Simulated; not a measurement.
**RbAu: levels with and without spin–orbit coupling**

```yaml
crystal:
  lattice:
    - [4.09800, 0.00000, 0.00000]
    - [0.00000, 4.09800, 0.00000]
    - [0.00000, 0.00000, 4.09800]
  atoms:
    - { symbol: Rb, position: [0.50000, 0.50000, 0.50000] }
    - { symbol: Au, position: [0.00000, 0.00000, 0.00000] }
```

Atom numbers follow the list: Rb1, Au2.

Structure: COD 1517938, as refined from experiment and not relaxed.

All numbers are computed: DFT, PBE, all-electron LAPW, scalar-relativistic; DFT, PBE, all-electron LAPW, Dirac equation with spin-orbit coupling.

Numerical set-up: a Γ-centred 9×9×9 k mesh, Fermi–Dirac smearing of 0.05 eV, basis error target 1 meV/atom, no spin polarisation.

Levels between -6 and 4 eV, each run counted from its own valence-band top. Scalar levels are listed once for both spins; with the coupling every spinor state is counted. Levels near the edges of the range can cross them.

(1) At Γ (0.000, 0.000, 0.000) the scalar-relativistic levels are -3.94, -3.06 (×2), -2.56 (×3). What are they with spin–orbit coupling?

(2) At R (0.500, 0.500, 0.500) the scalar-relativistic levels are -2.73 (×3), -2.30 (×2), 0.00, 1.63 (×3). What are they with spin–orbit coupling?

(3) At X (0.000, 0.500, 0.000) the scalar-relativistic levels are -2.96, -2.85, -2.62 (×2), -2.52, -1.58, 0.23. What are they with spin–orbit coupling?

(4) Without the coupling the gap is 0.23 eV, indirect from R (0.5, 0.5, 0.5) to X (0, 0.5, 0) (so small a gap may close at points that the mesh and path miss). And with it?

## Answers

(1) -3.93 (×2), -3.71 (×4), -2.28 (×4), -1.97 (×2).

(2) -3.52 (×4), -2.20 (×2), -1.85 (×4), 0.00 (×2), 1.16 (×2), 1.83 (×4).

(3) -3.67 (×2), -3.58 (×2), -2.41 (×2), -2.22 (×2), -2.00 (×2), -1.43 (×2), 0.20 (×2).

(4) 0.20 eV, indirect from R (0.5, 0.5, 0.5) to X (0, 0.5, 0) (so small a gap may close at points that the mesh and path miss).

Of two timed runs behind this (inputs of 2 atoms), the shorter took 13 s of wall time and the longer 2 min, on one thread of Arm Neoverse V2. Launch command: `dft run input.yaml --threads 1 --pin off --max-ram 2048MiB --backend cpu --events-out ev --progress --plain --runs-dir out`. The hosts were shared with other jobs. The program was a development build.
